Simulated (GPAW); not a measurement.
## Fitting the LDA energy curve of Ba3PbO

```cif
data_structure
_symmetry_space_group_name_H-M 'P 1'
_symmetry_Int_Tables_number 1
_cell_length_a 5.4590
_cell_length_b 5.4590
_cell_length_c 5.4590
_cell_angle_alpha 90.000
_cell_angle_beta 90.000
_cell_angle_gamma 90.000
_cell_volume 162.68
loop_
_atom_site_label
_atom_site_type_symbol
_atom_site_fract_x
_atom_site_fract_y
_atom_site_fract_z
_atom_site_occupancy
Pb1 Pb 0.00000 0.00000 0.00000 1
Ba1 Ba 0.50000 0.50000 0.00000 1
Ba2 Ba 0.50000 0.00000 0.50000 1
Ba3 Ba 0.00000 0.50000 0.50000 1
O1 O 0.50000 0.50000 0.50000 1
```

The cell was scaled at fixed shape and fractions and run with GPAW, the program's PAW data sets (release 1.2.1) made for this functional, cutoff 800 eV; LDA, k mesh 4 × 4 × 4 on the cell of 5 atoms, fermi-dirac occupations of 0.05 eV, no spin polarisation, no spin-orbit coupling. Energies are those that the program minimises, any entropy of the smearing included.

```tsv
V (Å³/atom)	energy over the lowest row (meV/atom)
30.5842	0.33
31.2349	0.00
31.8857	3.19
32.5364	9.58
33.1871	18.83
33.8378	?
34.4886	44.75
```

Task: Fit the third-order Birch-Murnaghan form, give V0, B0 and B′, and predict the energy left open.

Result: With y = (V0/V)^(2/3), E = E0 + (9 V0 B0/16) [(y - 1)³ B′ + (y - 1)² (6 - 4y)]. Least squares through the rows shown give V0 = 30.9662 Å³/atom, E0 = -0.32 meV, B0 = 43.38 GPa (1 eV/Å³ = 160.218 GPa) and B′ = 4.15, with a largest miss of 0.01 meV. At V = 33.8378 the form with these constants gives 30.63 meV; the run gave 30.65 meV an atom.

The LDA equation of state behind this (5 atoms in its input) needed 6.2 min (wall time) on one thread of Arm Neoverse V2. The host was shared with other jobs, which can slow a run.
